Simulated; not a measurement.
# H4NF, one structure, two calculations

Cell: a computed structure from the Materials Project (it need not be an observed phase).

```cif
data_H4NF
_symmetry_space_group_name_H-M 'P6_3mc'
_symmetry_Int_Tables_number 186
_cell_length_a 4.4077
_cell_length_b 4.4077
_cell_length_c 7.1363
_cell_angle_alpha 90.000
_cell_angle_beta 90.000
_cell_angle_gamma 120.000
loop_
_atom_site_label
_atom_site_type_symbol
_atom_site_symmetry_multiplicity
_atom_site_Wyckoff_symbol
_atom_site_fract_x
_atom_site_fract_y
_atom_site_fract_z
H1 H 6 c 0.5379 0.0758 0.9231
H3 H 2 b 0.3333 0.6667 0.2286
N N 2 b 0.3333 0.6667 0.3747
F F 2 b 0.3333 0.6667 0.9976
```

One atom of each set is listed.

First run. Computed with an electronic-structure code: DFT, PBE, plane waves and PAW, scalar-relativistic, 420 eV cutoff, Γ-centred 6×6×4 k-points, Fermi–Dirac smearing 0.02 eV.

```json
{"site": "H1", "V_zz (10²¹ V/m²)": "2.47", "η": "0.00"}
{"site": "H3", "V_zz (10²¹ V/m²)": "2.46", "η": "0.00"}
{"site": "F", "V_zz (10²¹ V/m²)": "-0.056", "η": "0.00"}
```

Second run. The same atoms and settings, except that the cutoff is 550 eV.

Q: Given the first result, estimate the second.

A: 

```json
{"site": "H1", "V_zz": "2.43", "η": "0.00", "change of V_zz": "-0.04"}
{"site": "H3", "V_zz": "2.42", "η": "0.00", "change of V_zz": "-0.04"}
{"site": "F", "V_zz": "-0.055", "η": "0.00", "change of V_zz": "0.00"}
```

The largest change of V_zz is on H1, from 2.47 to 2.43. In per cent, |V_zz| changes by -1 on H (all sites that start above 0.5). Sites with |V_zz| of 0.02 or less aren't listed.

The largest force is 0.3 eV/Å, so the atoms aren't at the calculated equilibrium and relaxing them would move these values. The lattice is static: at room temperature ammonium may turn and average the couplings of its hydrogen.

Run times: of two timed runs behind this (inputs of 12 atoms), the shorter needed 4.5 s of wall time and the longer 5.8 s, on one thread of Intel Xeon 6975P-C (Granite Rapids). Launch command: `dft run input.yaml --threads 1 --pin off --max-ram 2560MiB --backend cpu --events-out ev --progress --plain --runs-dir out`. The hosts were shared with other jobs. The program was a development build.
